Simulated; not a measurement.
Theory: DFT PBE, scalar-relativistic, plane waves, PAW. Cutoff 420 eV, Γ-centred meshes of about 0.25 Å⁻¹ or finer for metals and 0.3 Å⁻¹ for insulators (2π included), Gaussian smearing. No spin polarisation.

A search over trial structures of YbSi2Os2 gave this relaxed cell.

```
Yb Si Os
1.0
    -2.07794    2.07794    4.88502
     2.07794   -2.07794    4.88502
     2.07794    2.07794   -4.88502
Yb Si Os
1 2 2
Direct
  0.00000 0.00000 0.00000
  0.62750 0.62750 0.00000
  0.37250 0.37250 0.00000
  0.25000 0.75000 0.50000
  0.75000 0.25000 0.50000
```

Question: Is it a true minimum?

Answer: As far as tested, yes. The phonons at Γ show no imaginary mode. (Phonon run: 10×10×10 k mesh, Gaussian smearing of 0.10 eV.) After random moves of the atoms it relaxes back. Other q points weren't tested. The optical modes at Γ run from 92 to 413 cm⁻¹. Around Yb lie 8 Si at 3.19 Å, 8 Os at 3.21 Å and 2 Si at 3.64 Å; Si is surrounded by 4 Os at 2.40 Å, 1 Si at 2.49 Å, 4 Yb at 3.19 Å and 1 Yb at 3.64 Å; Os has 4 Si at 2.40 Å, 4 Os at 2.94 Å and 4 Yb at 3.21 Å. It has the structure into which a cell as deposited in COD relaxes.

Spin–orbit coupling, which can matter for Os, is left out. The 4f shell of Yb is treated without a Hubbard U. Phonons of metals hang on the k mesh and the smearing.

Wall-clock times, where recorded: PBE cell relaxation (3 runs, 5 atoms), 32 to 39 s each on one thread; PBE phonon run, 1.7 min on 3 threads. They ran on Intel Xeon 6975P-C (Granite Rapids). Each time covers all that its run computed. The hosts were shared with other jobs. The program was a development build.
